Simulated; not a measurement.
# NdH2 (Fm-3m): band structure with revPBE

Aim: the band structure of NdH2 with revPBE.

Everything below comes from runs of the program. Logs are shortened: lines on timing, memory, paths and dates and some standing lists are left out, and cuts for length are marked.

## (1) The crystal as given

It takes space group Fm-3m (No. 225, cubic). The conventional cell has a = 5.470 Å, b = 5.470 Å, c = 5.470 Å, α = 90.00°, β = 90.00°, γ = 90.00°. Around Nd (site symmetry m-3m) lie 8 H at 2.37 Å. Around H (site symmetry -43m) lie 4 Nd at 2.37 Å.

## (2) Band structure, revPBE, collinear spin, ferromagnetic start

Contents of input.yaml:

```yaml
crystal:
  lattice:
    - [0.0, 2.735, 2.735]
    - [2.735, 0.0, 2.735]
    - [2.735, 2.735, 0.0]
  atoms:
    - { symbol: Nd, position: [0.0, 0.0, 0.0], spin: 3.0 }
    - { symbol: H, position: [0.75, 0.75, 0.75] }
    - { symbol: H, position: [0.25, 0.25, 0.25] }
hamiltonian:
  xc: revpbe
  pseudopotentials: { kind: paw }
magnetization:
  spin_polarized: true
kpoints:
  mp_grid: { grid: [8, 8, 8] }
  band_path:
    path:
      - [[0.0, 0.0, 0.0], [0.5, 0.0, 0.5], [0.5, 0.25, 0.75], [0.375, 0.375, 0.75], [0.0, 0.0, 0.0], [0.5, 0.5, 0.5], [0.625, 0.25, 0.625], [0.5, 0.25, 0.75], [0.5, 0.5, 0.5], [0.375, 0.375, 0.75]]
      - [[0.625, 0.25, 0.625], [0.5, 0.0, 0.5]]
    npoints: 14
scf:
  occupations: { method: fermi_dirac, width: 0.05 }
  n_extra_bands: 7
output:
  forces: true
  stress: true
  eigenvalues: true
  fatbands: true
  write_density: true
  write_potential: true
  elf: true
  volumetric_format: npy
```

Potentials or basis: built-in PAW.

Started as:

```
> dft run input.yaml --threads 2 --pin off --max-ram 5632MiB --backend cpu --events-out ev --progress --plain --runs-dir out
```

What it wrote:

```text
Warning: where this run starts from atoms, the 4f shell of Nd (site 0, from 0) starts with a moment of 3.13 μB, by Hund's first rule and in the place of the 3.00 μB that the deck gives it, the electrons of either spin spread evenly over its orbitals. The first iterations hold it so, then one of them chooses the order of the orbitals in the run's own bands; that SCF has its whole band count from the start. To start from spheres of the given moment, with no order chosen, type scf.initial_density.shell_occupations: []
Warning: RAYON_NUM_THREADS=2 ignored (pool sized by the plan → 2); use --threads N
Nd: projections on atomic orbitals take those of the free atom [Kr 4d10] 4f4 5s2 5p6 5d0 6s2, of charge +0.00 (hamiltonian.pseudopotentials.projection_atoms); the dataset's partial waves leave at most 1.1e-3 of an orbital's norm unspanned inside its sphere
scf.n_extra_bands = 7 over 8 filled bands (N_el = 16.0): the run solves 15 bands
Engine: dft, x86_64-unknown-linux-gnu
Pseudopotentials: kind: paw
Pseudopotential: Nd, paw, valence charge 14, recommended cutoff 420 eV (normal), Nd.paw
Pseudopotential: H, paw, valence charge 1, recommended cutoff 420 eV (normal), H.paw
Functional definition: revPBE
  parameter kappa = 1.245
  parameter beta = 0.06672455060314922
  exchange = pbe_x(kappa = kappa, mu = beta*pi^2/3)
  correlation = pbe_c(beta = beta)
Crystal: 3 atoms, lattice volume = 40.917 Å³
Basis set: ecut = 420 eV, 821 PW (Γ), exchange–correlation on 54×54×54 points (8 copies of the dense FFT grid, shifted against one another)
Bands: 15, of which v1, the nominal top of the filled ones, is band 8 counted from 1 (7 counted from 0)
Symmetry: 48 space group operations
Space group: Fm-3m (ITA 225), of the structure as read, at distance tolerance 3.4e-5 Å
Magnetic group: BNS 225.116 (UNI 1618), of the structure as read, at distance tolerance 3.4e-5 Å
k-points: 29 of 512
Non-local potential: Nd, projectors of the file, l = 0: 3, l = 1: 2, l = 2: 2, l = 3: 3
Non-local potential: H, projectors of the file, l = 0: 2, l = 1: 1
PAW form: soft (Blöchl's): semilocal exchange-correlation on the pseudo side does not see the compensation charge
PAW frozen core: Nd, regenerated for the run's functional, and the local potential with it (the file was generated under x = pbe(κ = 0.804, μ = 0.2195149727645171), c = pbe(β = 0.06672455060314922))
PAW one-centre angular grid: Nd, 590 points (default); XC on 64 Gauss nodes
PAW one-centre angular grid: H, 110 points (default); XC on 64 Gauss nodes
Initial density: superposition of atomic densities (chi_scale 0.1, normalization cell, long waves kept (reshape's long-wave potential 0.00 eV rms))
Initial wavefunctions: pseudopotential atomic-orbital guess
Functional: x = revpbe(κ = 1.245, μ = 0.2195149727645171), c = pbe(β = 0.06672455060314922)
SCF iter   1: F=—  HF=-7371.228795 eV  |F-HF|=—  |Δ(HF+E_count)|=         —  Δρ=5.73e-2 (↑4.97e-2 ↓5.73e-2)  dr2=1.70e0  dr2_m=7.03e-1  M=3.250 μB ∫|m|=3.275 μB  β_m=0.30  ethr=3.10e-3  ⟨swp⟩=5.2  Hψ=3859  notcnv=0
preconditioner: auto → Kerker (q_TF=auto, 2.333 Å⁻¹)  [metal: Δε(μ)=0.005 eV  Ē_g=10.729 eV  σ=0.050 eV  W_gap=0.02  n_scr=14 (ndim 8)  ℏωp=21.7 eV  f_vac=0.000  D(μ)=18.54/eV (n_scr^D=530)]
spin=Collinear: Kerker preconditioning applied to the charge; magnetization (m = ρ↑ − ρ↓) channel mixes plain (no charge-response kernel on spin).
SCF iter   2: F=—  HF=-7371.419258 eV  |F-HF|=—  |Δ(HF+E_count)|=   1.90e-1  Δρ=4.12e-2 (↑3.67e-2 ↓4.12e-2)  dr2=8.55e-1  dr2_m=3.88e-1  M=3.291 μB ∫|m|=3.324 μB  β_m=0.65  ethr=3.10e-3  ⟨swp⟩=2.0  Hψ=1587  notcnv=0  defer=42
SCF iter   3: F=—  HF=-7371.583938 eV  |F-HF|=—  |Δ(HF+E_count)|=   1.65e-1  Δρ=5.35e-3 (↑5.35e-3 ↓4.22e-3)  dr2=2.76e-2  dr2_m=3.31e-3  M=3.426 μB ∫|m|=3.482 μB  β_m=0.71  ethr=3.10e-3  ⟨swp⟩=2.1  Hψ=1476  notcnv=0  defer=42
SCF iter   4: F=—  HF=-7371.603040 eV  |F-HF|=—  |Δ(HF+E_count)|=   1.91e-2  Δρ=5.91e-3 (↑5.91e-3 ↓2.45e-3)  dr2=2.64e-2  dr2_m=2.71e-3  M=3.492 μB ∫|m|=3.557 μB  β_m=0.85  ethr=1.72e-4  ⟨swp⟩=2.0  Hψ=1408  notcnv=0  defer=42
SCF iter   5: F=—  HF=-7371.498843 eV  |F-HF|=—  |Δ(HF+E_count)|=   1.04e-1  Δρ=2.53e-3 (↑2.53e-3 ↓1.77e-3)  dr2=5.54e-3  dr2_m=7.94e-4  M=3.661 μB ∫|m|=3.734 μB  β_m=0.93  ethr=1.65e-4  ⟨swp⟩=3.0  Hψ=1926  notcnv=0  defer=42
SCF iter   6: F=—  HF=-7371.528287 eV  |F-HF|=—  |Δ(HF+E_count)|=         —  Δρ=2.51e-2 (↑2.51e-2 ↓1.11e-3)  dr2=3.29e-2  dr2_m=5.92e-2  M=3.819 μB ∫|m|=3.896 μB  β_m=0.93  ethr=3.46e-5  ⟨swp⟩=2.6  Hψ=2007  notcnv=0  defer=42
Mixer restart at iter 6: flushing history
iteration 6: the lowest order of the open f orbitals that was found in this iteration's bands is taken; the next order that was found lies 299 meV over it there
SCF iter   7: F=—  HF=-7371.981437 eV  |F-HF|=—  |Δ(HF+E_count)|=         —  Δρ=5.89e-3 (↑5.89e-3 ↓6.05e-4)  dr2=1.04e-2  dr2_m=3.24e-3  M=3.799 μB ∫|m|=3.878 μB  β_m=0.93  ethr=3.46e-5  ⟨swp⟩=2.6  Hψ=1853  notcnv=0  defer=42
Mixer restart at iter 7: flushing history
SCF iter   8: F=—  HF=-7371.985603 eV  |F-HF|=—  |Δ(HF+E_count)|=         —  Δρ=2.32e-3 (↑2.32e-3 ↓5.35e-4)  dr2=1.53e-3  dr2_m=5.69e-4  M=3.813 μB ∫|m|=3.895 μB  β_m=0.93  ethr=3.46e-5  ⟨swp⟩=2.5  Hψ=2027  notcnv=0  defer=42
Mixer restart at iter 8: flushing history
SCF iter   9: F=—  HF=-7371.986842 eV  |F-HF|=—  |Δ(HF+E_count)|=   1.24e-3  Δρ=1.24e-3 (↑1.24e-3 ↓2.44e-4)  dr2=7.02e-4  dr2_m=1.37e-4  M=3.816 μB ∫|m|=3.898 μB  β_m=0.75  ethr=9.54e-6  ⟨swp⟩=2.5  Hψ=1845  notcnv=0  defer=44
SCF iter  10: F=—  HF=-7371.985802 eV  |F-HF|=—  |Δ(HF+E_count)|=   1.04e-3  Δρ=4.82e-4 (↑4.82e-4 ↓1.08e-4)  dr2=6.74e-5  dr2_m=2.30e-5  M=3.819 μB ∫|m|=3.901 μB  β_m=0.88  ethr=4.39e-6  ⟨swp⟩=2.0  Hψ=1687  notcnv=0  defer=43
SCF iter  11: F=—  HF=-7371.952879 eV  |F-HF|=—  |Δ(HF+E_count)|=   3.29e-2  Δρ=2.49e-4 (↑2.49e-4 ↓5.15e-5)  dr2=3.88e-5  dr2_m=4.44e-6  M=3.822 μB ∫|m|=3.905 μB  β_m=0.94  ethr=4.21e-7  ⟨swp⟩=2.0  Hψ=1757  notcnv=0  defer=44
SCF iter  12: F=—  HF=-7371.952911 eV  |F-HF|=—  |Δ(HF+E_count)|=   3.15e-5  Δρ=1.47e-4 (↑1.47e-4 ↓2.65e-5)  dr2=9.32e-6  dr2_m=1.95e-6  M=3.823 μB ∫|m|=3.906 μB  β_m=0.97  ethr=2.43e-7  ⟨swp⟩=2.8  Hψ=1393  notcnv=0  defer=43
SCF iter  13: F=—  HF=-7371.952930 eV  |F-HF|=—  |Δ(HF+E_count)|=   1.94e-5  Δρ=4.88e-5 (↑4.88e-5 ↓1.24e-5)  dr2=1.00e-6  dr2_m=2.28e-7  M=3.824 μB ∫|m|=3.907 μB  β_m=0.98  ethr=5.83e-8  ⟨swp⟩=2.0  Hψ=1368  notcnv=0  defer=43
SCF iter  14: F=—  HF=-7371.952932 eV  |F-HF|=—  |Δ(HF+E_count)|=   1.19e-6  Δρ=2.01e-5 (↑2.01e-5 ↓2.70e-6)  dr2=1.38e-7  dr2_m=3.95e-8  M=3.824 μB ∫|m|=3.907 μB  β_m=0.99  ethr=6.28e-9  ⟨swp⟩=2.0  Hψ=1432  notcnv=0  defer=43
SCF iter  15: F=—  HF=-7371.952932 eV  |F-HF|=—  |Δ(HF+E_count)|=   3.27e-7  Δρ=7.66e-6 (↑7.66e-6 ↓9.36e-7)  dr2=2.06e-8  dr2_m=5.37e-9  M=3.824 μB ∫|m|=3.907 μB  β_m=1.00  ethr=8.61e-10  ⟨swp⟩=2.0  Hψ=1378  notcnv=0  defer=43
SCF iter  16: F=-7371.952932 eV  HF=-7371.952932 eV  |F-HF|=6.32e-10  |Δ(HF+E_count)|=   3.38e-8  Δρ=1.23e-6 (↑1.23e-6 ↓3.08e-7)  dr2=8.77e-10  dr2_m=1.51e-10  M=3.824 μB ∫|m|=3.907 μB  ethr=1.29e-10  ⟨swp⟩=8.7  Hψ=5007  notcnv=0
SCF 1 converged in 16 iterations: F = -7371.952932 eV  dr2 = 8.77e-10
NSCF: frozen V_eff on 142 k-points
SCF converged after 16 iterations
Magnetization: 3.8240 μB (9.9120 up, 6.0880 down)
Absolute magnetization: 3.9072 μB (∫|ρ↑−ρ↓|, with the PAW one-centre terms)
Spin contamination: 0.0060 ħ² per cell (⟨S²⟩ above its minimum at these occupations)
Per-site moments (μB) at R_I (Å): [(3.1783410748416405, 0.9770390352320563), (0.0070742604121171344, 0.9770390352320563), (0.007074260412116883, 0.9770390352320565)]
Free energy (F): -7371.952932 eV
Harris-Foulkes:  -7371.952932 eV  (|F-HF|=6.32e-10)
Internal energy: -7371.941964 eV  (E = F + TS)
E sigma→0 (E₀):  -7371.947448 eV
Entropy (-TS):   -0.010968 eV (-3.656 meV/atom)
Fermi energy:    10.265091 eV
--- Per-component energies (eV) ---
  E_band       = -34.875906
  E_kinetic    = 387.022642
  E_local      = -817.784393  (includes V_loc(G=0)·N_el)
  E_nonlocal   = 52.320830
  E_hartree    = 319.099377
  E_xc         = -243.327088
  E_vxc        = -266.246828  (∫ρ·V_xc dr)
  E_paw        = -5812.335660  (= ΣΔE_a)
  E_vpaw       = -28.383414  (= ΣTr[D̂ρ^β])
  E_aug_tail   = -0.002470  (compensation charges beyond the density's cutoff)
  E_ewald      = -1256.863409
  E_core_change = -0.071793  (= ΣΔE_core)
  E_smearing   = -0.010968  (= −TS)
  E_closure    = -0.000000  (closes the sum)
  Σ components = -7371.952932   (vs F -7371.952932, Δ=0.00e0)
--- Forces (eV/Å), atoms counted from 1 ---
  atom   1  Nd    -0.00000000     0.00000000     0.00000000
  atom   2  H      0.00000000    -0.00000000    -0.00000000
  atom   3  H      0.00000000     0.00000000     0.00000000
  max |Σ_I F_I| component: 3.61e-20 eV/Å
--- Stress (GPa, compression-positive) ---
        2.789885      -0.000000       0.000000
       -0.000000       2.789885       0.000000
        0.000000      -0.000000       2.789885
  P = ⅓ Tr σ = 2.7899 GPa (27.899 kbar)
--- Band table (eV; the first three rows and the last of 58) ---
  k-point 0 ↑: bands = ["-27.0867", "-7.9610", "-7.9610", "-7.9610", "3.3310", "8.0942", "9.8554", "9.8554", "9.8554", "10.4079", "10.4079", "10.4079", "11.4688", "11.4688", "11.4688"]
  k-point 1 ↑: bands = ["-27.0758", "-8.0924", "-7.9754", "-7.9754", "3.6699", "7.6396", "9.8022", "9.8022", "9.8565", "10.3747", "10.4224", "10.4224", "11.2419", "11.6765", "11.6765"]
  k-point 2 ↑: bands = ["-27.0495", "-8.3915", "-8.0097", "-8.0097", "4.4298", "7.0325", "9.7161", "9.7161", "9.8591", "10.2980", "10.4692", "10.4692", "11.1244", "11.8563", "11.8563"]
  k-point 28 ↓: bands = ["-25.4180", "-7.3125", "-7.3125", "-7.0019", "6.6505", "6.6505", "10.6115", "12.1992", "12.2010", "12.2646", "12.2937", "12.2937", "12.7112", "12.7112", "14.0951"]
```

It took 5.6 s on 2 threads of AMD EPYC 7R43 (Zen 3), shared host; peak memory 0.41 GiB.

Results:

| Property | Result |
| --- | --- |
| Free energy | -7371.9529 eV |
| Pressure | 2.8 GPa |
| Band gap on the k mesh | none (metal or under the smearing width) |
| Net moment | 3.82 μB per cell |
| Absolute moment | 3.91 μB per cell |
| Site moments | Nd +3.18; H +0.01 μB |

Levels at the corners of the path, in eV from the Fermi level:
Spin up:
```tsv
point	band 6	band 7	band 8	band 9	band 10	band 11	band 12	band 13	band 14	band 15
Γ	-2.17	-0.41	-0.41	-0.41	0.14	0.14	0.14	1.20	1.20	1.20
X	-2.84	-1.92	-0.61	-0.61	-0.61	0.32	0.32	0.55	0.74	5.25
W	-3.83	-0.95	-0.71	-0.61	-0.61	0.38	0.39	0.39	0.74	2.42
K	-3.32	-1.18	-0.64	-0.61	-0.58	0.34	0.35	0.44	0.75	3.41
Γ	-2.17	-0.41	-0.41	-0.41	0.14	0.14	0.14	1.20	1.20	1.20
L	-2.82	-0.62	-0.62	-0.40	-0.01	0.33	0.33	0.81	1.18	1.18
U	-3.32	-1.18	-0.64	-0.61	-0.58	0.34	0.35	0.44	0.75	3.41
W	-3.83	-0.95	-0.71	-0.61	-0.61	0.38	0.39	0.39	0.74	2.42
L	-2.82	-0.62	-0.62	-0.40	-0.01	0.33	0.33	0.81	1.18	1.18
K	-3.32	-1.18	-0.64	-0.61	-0.58	0.34	0.35	0.44	0.75	3.41
U	-3.32	-1.18	-0.64	-0.61	-0.58	0.34	0.35	0.44	0.75	3.41
X	-2.84	-1.92	-0.61	-0.61	-0.61	0.32	0.32	0.55	0.74	5.25
```
Spin down:
```csv
point,band 2,band 3,band 4,band 5,band 6,band 7,band 8,band 9,band 10,band 11
Γ,-16.97,-16.97,-16.97,-6.45,-2.07,1.75,1.75,1.75,1.88,1.88
X,-17.87,-17.26,-17.26,-4.61,-2.57,-0.72,1.94,1.96,1.96,2.18
W,-17.58,-17.58,-17.27,-3.61,-3.61,0.35,1.93,1.94,2.00,2.03
K,-17.71,-17.47,-17.20,-4.19,-3.08,0.08,1.94,1.94,1.98,2.08
Γ,-16.97,-16.97,-16.97,-6.45,-2.07,1.75,1.75,1.75,1.88,1.88
L,-17.88,-17.08,-17.08,-5.12,-2.52,1.62,1.95,1.95,2.01,2.01
U,-17.71,-17.47,-17.20,-4.19,-3.08,0.08,1.94,1.94,1.98,2.08
W,-17.58,-17.58,-17.27,-3.61,-3.61,0.35,1.93,1.94,2.00,2.03
L,-17.88,-17.08,-17.08,-5.12,-2.52,1.62,1.95,1.95,2.01,2.01
K,-17.71,-17.47,-17.20,-4.19,-3.08,0.08,1.94,1.94,1.98,2.08
U,-17.71,-17.47,-17.20,-4.19,-3.08,0.08,1.94,1.94,1.98,2.08
X,-17.87,-17.26,-17.26,-4.61,-2.57,-0.72,1.94,1.96,1.96,2.18
```

Caveat: the magnetic or orbital state may not be the lowest; spin-orbit coupling is left out, which moves the levels of the heavy elements; without U or exact exchange the f levels are misplaced, which can close gaps and shift moments and volumes; the PAW data sets come from PBE, with cores solved anew for the run's functional, which leaves a small shift of forces and pressure. The state reached can hang on the start; a lower one may exist.
